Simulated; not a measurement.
**Varying the input for TaSe2**

The reference input for the program (plane-wave DFT with PAW):

```yaml
crystal:
  lattice:
    - [3.5098476785, 0.0, 0.0]
    - [-1.7549238393, 3.039617253, 0.0]
    - [0.0, 0.0, 6.59959885]
  atoms:
    - { symbol: Ta, position: [0.0, 0.0, 0.0] }
    - { symbol: Se, position: [0.66666667, 0.33333333, 0.75339273] }
    - { symbol: Se, position: [0.33333333, 0.66666667, 0.24660727] }
basis:
  ecutwfc: 420
kpoints:
  mp_grid: { grid: [6, 6, 2] }
hamiltonian:
  xc: pbe
scf:
  occupations: { method: gaussian, width: 0.1 }
output:
  forces: true
  stress: true
  eigenvalues: true
```

Command:

```bash
dft run input.yaml --threads 1 --pin off --max-ram 1331MiB --backend cpu --events-out ev --progress --plain --runs-dir out
```

The run converges in 6 SCF iterations on 14 irreducible k-points: pressure 1.46 GPa, largest force 0.289 eV/Å, no gap.

These settings were drawn at random to show what each does; none of the numbers is a converged property of the crystal. Each trial's input is given as a difference from the reference's; energies are extrapolated to zero smearing where there is one, and pressure is positive in compression.

**Question.** Trial 1 (strained):

```diff
 crystal:
   lattice:
-    - [3.5098476785, 0.0, 0.0]
-    - [-1.7549238393, 3.039617253, 0.0]
-    - [0.0, 0.0, 6.59959885]
+    - [3.5593155201, -0.0687958468, 0.1162734355]
+    - [-1.8392367111, 3.0380660123, -0.1661643769]
+    - [0.2186300095, -0.2345490092, 6.2959275481]
 kpoints:
-  mp_grid: { grid: [6, 6, 2] }
+  mp_grid: { grid: [3, 3, 1] }
 hamiltonian:
-  xc: pbe
+  xc: pbesol
```

What happens?

**Answer.** The run converges in 7 SCF iterations on 5 irreducible k-points: pressure 5.29 GPa, largest force 2.328 eV/Å, no gap.

**Question.** Trial 2:

```diff
 crystal:
   atoms:
-    - { symbol: Ta, position: [0.0, 0.0, 0.0] }
+    - { symbol: Ta, position: [0.0, 0.0, 0.0], spin: 1.0 }
 kpoints:
-  mp_grid: { grid: [6, 6, 2] }
+  mp_grid: { kspacing: 1.2 }
 hamiltonian:
+  dispersion: none
 scf:
+  lower_state_search: "off"
+  mixing: { beta: 0.12, ndim: 4, preconditioner: ldos }
+  initial_density: { chi_scale: 0, normalization: atom }
+  max_iter: 84
 output:
+  populations: true
+magnetization:
+  spin_polarized: true
```

What happens?

**Answer.** The run converges in 25 SCF iterations on 2 irreducible k-points: pressure 4.71 GPa, largest force 0.852 eV/Å, no gap, cell moment 0.46 μB.

**Question.** Trial 3:

```diff
 kpoints:
-  mp_grid: { grid: [6, 6, 2] }
+  mp_grid: { kspacing: 0.57 }
 scf:
+  max_iter: 80
+  convergence: { dr2_threshold: "1e-7 eV" }
```

What does the program give?

**Answer.** The run converges in 7 SCF iterations on 8 irreducible k-points: energy 16.1 meV per atom below the reference, pressure 1.18 GPa, largest force 0.303 eV/Å, no gap. It warns that the SCF threshold is loose for the stress.

**Question.** Trial 4:

```diff
 basis:
-  ecutwfc: 420
+  ecutwfc: 390
 scf:
-  occupations: { method: gaussian, width: 0.1 }
+  occupations: { method: gaussian, width: "0.01 Ry" }
+  max_iter: 80
+  convergence: { dr2_threshold: "1e-11 eV" }
```

What happens?

**Answer.** The run converges in 9 SCF iterations on 14 irreducible k-points: energy 0.08 meV per atom below the reference, pressure 1.45 GPa, largest force 0.287 eV/Å, no gap. It warns that the cutoff lies under the recommended one, 420 eV for these potentials.

**Question.** Trial 5:

```diff
 kpoints:
-  mp_grid: { grid: [6, 6, 2] }
+  mp_grid: { grid: [4, 3, 2] }
```

What does the program give?

**Answer.** The run converges in 6 SCF iterations on 14 irreducible k-points: energy 23.4 meV per atom above the reference, pressure 1.65 GPa, largest force 0.297 eV/Å, no gap. It warns that the mesh lowers the symmetry.

**Question.** Trial 6:

```diff
 hamiltonian:
-  xc: pbe
+  xc: pbesol
```

What happens?

**Answer.** The run converges in 7 SCF iterations on 14 irreducible k-points: pressure -2.40 GPa, largest force 0.006 eV/Å, no gap.

Wall-clock times with 3 atoms in the input: PBEsol single point (2 runs), 6.2 s each; PBE single point (5 runs), 5.7 to 11 s each. They ran on one thread (processor not recorded). This isn't a like-for-like benchmark. The program was a development build.
